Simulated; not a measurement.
# Equation of state of LaSF and its gap

A database entry relaxed whole under r2SCAN (P4/nmm):

```
CELL_PARAMETERS angstrom
4.05431 0.00000 0.00000
0.00000 4.05431 0.00000
0.00000 0.00000 6.97356
ATOMIC_POSITIONS crystal
La 0.50000 0.00000 0.23005
La 0.00000 0.50000 0.76995
S 0.50000 0.00000 0.65170
S 0.00000 0.50000 0.34830
F 0.00000 0.00000 0.00000
F 0.50000 0.50000 0.00000
```

The cell was scaled uniformly, its shape held, and the atoms relaxed at each volume with plane-wave PAW DFT (r2SCAN, 500 eV, 8×8×4 Γ-centred mesh, fermi-dirac occupations of width 0.020 eV; no spin, no spin-orbit coupling). One row is withheld.

```tsv
volume (Å³/atom)	energy over the lowest (meV/atom)	pressure (GPa)	gap over mesh and path (eV)
17.958	23.6	6.98	1.714
18.340	10.1	4.40	1.771
18.722	?	?	?
19.105	0.0	-0.01	1.867
19.487	2.3	-1.88	1.909
19.869	8.8	-3.57	1.945
20.251	19.2	-5.08	1.977
```

Fit the pressures of the other rows to the third-order Birch-Murnaghan form.

With f = [(V₀/V)^(2/3) − 1]/2 and P = 3B₀f(1 + 2f)^(5/2)[1 + 3(B₀′ − 4)f/2], least squares gives V₀ = 19.10 Å³ an atom, B₀ = 98.8 GPa and B₀′ = 4.3; the rows miss the fit by less than 0.01 GPa. The slope of the energies differs from these pressures by less than 0.05 GPa.

How does the gap move with volume?

A parabola in ln(V/V₀) through the other rows has the slope dE_g/d ln V = +2.2 eV at V₀, so by B₀ the gap moves by -22 meV a GPa at this fixed shape: it narrows under pressure.

What does the withheld row hold?

The fit gives 2.08 GPa at 18.722 Å³; the run gave 2.08 GPa and 2.4 meV an atom. Its gap is 1.823 eV, against 1.822 eV from the parabola.

Caveats: the shape of the cell was held, so B₀ is an upper bound where the axes differ in stiffness; 0 K, fixed nuclei; the symmetry was kept, and this need not be the phase that is stable at 0 K; one mesh for all volumes; r2SCAN gaps lie as a rule under measured ones; the slope of the gap can be off by tens of per cent, more where shallow d levels or spin-orbit coupling act on the edges; pressure is positive in compression.

Timing: 8 timed runs behind this (inputs of 6 atoms) took 43 to 89 s of wall time each (median 66 s), on 2 threads of Arm Neoverse V2. Launch command: `dft run input.yaml --threads 2 --pin off --max-ram 5632MiB --backend cpu --events-out ev --progress --plain --runs-dir out`. The hosts were shared, so the times are rough. The program was a development build.
